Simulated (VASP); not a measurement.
# TaN (P6_3mc) in VASP: further runs, part 2 of 2

VASP 6.6.1.

## (3) Single point, PBE+U, collinear spin, twin_end start

The input, INCAR:

```
SYSTEM = TaN
PREC     = Accurate       ! precision mode
ENCUT    = 520            ! plane-wave cutoff, eV
EDIFF    = 1E-6           ! SCF threshold, eV
ISMEAR   = 0              ! smearing method
SIGMA    = 0.05           ! smearing width, eV
LREAL    = .False.        ! projectors in reciprocal space
LASPH    = .True.         ! aspherical terms in the spheres
NELM     = 150            ! most SCF steps
ALGO     = Normal         ! electronic algorithm
ISIF     = 2              ! what is computed and relaxed
LWAVE    = .False.        ! write WAVECAR
LCHARG   = .False.        ! write CHGCAR
ISPIN    = 2              ! spin polarisation
MAGMOM   = 0.02 0.02 0 0  ! initial moments
LORBIT   = 11             ! projections on sites
LMAXMIX  = 4              ! l up to which the mixer works
LDAU     = .True.         ! DFT+U
LDAUTYPE = 2            
LDAUL    = 2 -1           ! shell
LDAUU    = 6 0            ! U, eV
LDAUJ    = 0 0          
LDAUPRINT= 1            
GGA      = PE             ! functional
NBANDS   = 28             ! bands
```

The input, KPOINTS:

```
Automatic mesh
0
Gamma
  7 7 4
  0 0 0
```

The input, POSCAR:

```
TaN
1.0
    3.0500020400      0.0000000000      0.0000000000
   -1.5250010200      2.6413792500      0.0000000000
    0.0000000000      0.0000000000      4.9400015300
Ta N
2 2
Direct
    0.3333333333      0.6666666667      0.0000000000
    0.6666666667      0.3333333333      0.5000000000
    0.3333333333      0.6666666667      0.3850000000
    0.6666666667      0.3333333333      0.8850000000
```

Potentials or basis: VASP PAW PBE potentials, release 64 (Ta_pv, N).

Run with:

```sh
> cat potpaw_PBE.64/Ta_pv/POTCAR potpaw_PBE.64/N/POTCAR > POTCAR
> mpirun -np 1 vasp_std > vasp.out
```

OUTCAR:

```text
SYSTEM = TaN
   PREC = Accurate
   ENCUT = 520
   EDIFF = 1E-6
   ISMEAR = 0
   LREAL = .False.
   LASPH = .True.
   NELM = 150
   ISIF = 2
   ISPIN = 2
   LORBIT = 11
   GGA = PE

 ion  position               nearest neighbor table
   1  0.333  0.667  0.000-   4 1.85   4 1.85   4 1.85   3 1.90   2 3.03   2 3.03   2 3.03   2 3.03
                             2 3.03   2 3.03
   2  0.667  0.333  0.500-   3 1.85   3 1.85   3 1.85   4 1.90   1 3.03   1 3.03   1 3.03   1 3.03
                             1 3.03   1 3.03
   3  0.333  0.667  0.385-   2 1.85   2 1.85   2 1.85   1 1.90
   4  0.667  0.333  0.885-   1 1.85   1 1.85   1 1.85   2 1.90

  LATTYP: Found a hexagonal cell.
 ALAT       =     3.0500020400
 C/A-ratio  =     1.6196715495

  Lattice vectors:

 A1 = (   3.0500020400,   0.0000000000,   0.0000000000)
 A2 = (  -1.5250010200,   2.6413792500,   0.0000000000)
 A3 = (   0.0000000000,   0.0000000000,   4.9400015300)

Analysis of symmetry for initial positions (statically):
=====================================================================
 Subroutine PRICEL returns:
 Original cell was already a primitive cell.
[... 1768 lines left out ...]
  --------------------------------------------------------------------------------------
  -------------------------------------------------------------------------------------
  Total       42.7900279     42.7900279     38.3054718      0.0000000      0.0000000      0.0000000
  in kB     1722.6425755   1722.6425778   1542.1031456      0.0000000      0.0000000      0.0000000
  external PRESSURE =    1662.4627663 kB  Pullay stress =       0.0000000 kB

 VOLUME and BASIS-vectors are now :
 -----------------------------------------------------------------------------
  energy-cutoff  :      520.00
  volume of cell :       39.80
      direct lattice vectors                 reciprocal lattice vectors
     3.050002040  0.000000000  0.000000000     0.327868633  0.189295043  0.000000000
    -1.525001020  2.641379250  0.000000000     0.000000000  0.378590087  0.000000000
     0.000000000  0.000000000  4.940001530     0.000000000  0.000000000  0.202429087

 POSITION                                       TOTAL-FORCE (eV/Angst)
 -----------------------------------------------------------------------------------
     -0.00000      1.76092      0.00000         0.000000     -0.000000      2.416402
      1.52500      0.88046      2.47000        -0.000000     -0.000000      2.416402
     -0.00000      1.76092      1.90190         0.000000      0.000000     -2.416402
      1.52500      0.88046      4.37190        -0.000000      0.000000     -2.416402
 -----------------------------------------------------------------------------------
    total drift:                               -0.000000      0.000000      0.000374

  FREE ENERGIE OF THE ION-ELECTRON SYSTEM (eV)
  ---------------------------------------------------
  free  energy   TOTEN  =       -25.4024772802 eV

  energy  without entropy=      -25.3985403161  energy(sigma->0) =      -25.40050880

 total charge

# of ion       s       p       d       tot
------------------------------------------
    1        0.424   6.443   2.773   9.640
    2        0.424   6.443   2.773   9.640
    3        1.305   2.797   0.000   4.103
    4        1.305   2.797   0.000   4.103
--------------------------------------------------
tot          3.458  18.482   5.546  27.485

 magnetization (x)

# of ion       s       p       d       tot
------------------------------------------
    1        0.000   0.000  -0.000   0.000
    2        0.000   0.000  -0.000   0.000
    3        0.000  -0.000   0.000  -0.000
    4        0.000  -0.000   0.000  -0.000
--------------------------------------------------
tot          0.000  -0.000  -0.000  -0.000
```

OSZICAR:

```text
N       E                     dE             d eps       ncg     rms          rms(c)
DAV:   1     0.309888068485E+03    0.30989E+03   -0.16741E+04  2688   0.122E+03
DAV:   2    -0.179017001339E+02   -0.32779E+03   -0.31093E+03  2972   0.391E+02
DAV:   3    -0.339506230564E+02   -0.16049E+02   -0.15767E+02  3224   0.850E+01
DAV:   4    -0.340841575938E+02   -0.13353E+00   -0.13331E+00  3040   0.807E+00
DAV:   5    -0.340849968246E+02   -0.83923E-03   -0.83915E-03  3232   0.613E-01    0.583E+01
DAV:   6    -0.252748624851E+02    0.88101E+01   -0.19308E+01  2864   0.372E+01    0.230E+01
DAV:   7    -0.253804269328E+02   -0.10556E+00   -0.14003E+00  3044   0.820E+00    0.130E+01
DAV:   8    -0.254120716776E+02   -0.31645E-01   -0.17809E-01  3048   0.263E+00    0.199E+00
DAV:   9    -0.254005645707E+02    0.11507E-01   -0.22327E-02  3048   0.978E-01    0.254E-01
DAV:  10    -0.254021255964E+02   -0.15610E-02   -0.26978E-03  3220   0.416E-01    0.161E-01
DAV:  11    -0.254024124511E+02   -0.28685E-03   -0.18175E-04  3180   0.107E-01    0.471E-02
DAV:  12    -0.254024425638E+02   -0.30113E-04   -0.45578E-05  3272   0.593E-02    0.316E-02
DAV:  13    -0.254024793359E+02   -0.36772E-04   -0.30741E-05  3104   0.406E-02    0.159E-02
DAV:  14    -0.254024839272E+02   -0.45913E-05   -0.21904E-06  2596   0.101E-02    0.116E-02
DAV:  15    -0.254024902450E+02   -0.63178E-05   -0.16248E-06  2620   0.925E-03    0.113E-02
DAV:  16    -0.254024932516E+02   -0.30066E-05   -0.44744E-07  1864   0.487E-03    0.120E-02
DAV:  17    -0.254024781712E+02    0.15080E-04   -0.17401E-05  3076   0.299E-02    0.740E-03
DAV:  18    -0.254024772802E+02    0.89102E-06   -0.50993E-06  2780   0.150E-02
   1 F= -.25402477E+02 E0= -.25400509E+02  d E =-.393696E-02  mag=     0.0002
```

It took 38 s on 1 thread of Intel Xeon Platinum 8559C (Emerald Rapids), shared host; peak memory 0.2 GiB.

Results:

| Quantity | Value |
| --- | --- |
| Free energy | -25.4025 eV |
| Pressure | 166.2 GPa |
| Largest force | 2.416 eV/Å |
| Band gap on the k mesh | none (metal or under the smearing width) |
| Net moment | 0.00 μB per cell |
| Valence electrons inside the program's atomic spheres | Ta 9.64; N 4.10 |

Forces in eV/Å, atoms in the order of the input:
```
Ta   0.000  0.000  2.416
Ta   0.000  0.000  2.416
N    0.000  0.000 -2.416
N    0.000  0.000 -2.416
```

Eigenvalues of the final occupation matrices:
| site | spin | trace | eigenvalues |
| --- | --- | --- | --- |
| site 1 d | 1 | 1.42 | 0.19 0.19 0.33 0.35 0.35 |
| site 1 d | 2 | 1.42 | 0.19 0.19 0.33 0.35 0.35 |
| site 2 d | 1 | 1.42 | 0.19 0.19 0.33 0.35 0.35 |
| site 2 d | 2 | 1.42 | 0.19 0.19 0.33 0.35 0.35 |

Caveat: the pressure on the cell as given is tens of GPa; forces of over 1 eV/Å show positions far from the minimum, so gaps and moduli don't describe the material at rest. The run has no spin-orbit coupling, so splittings on Ta are missing.
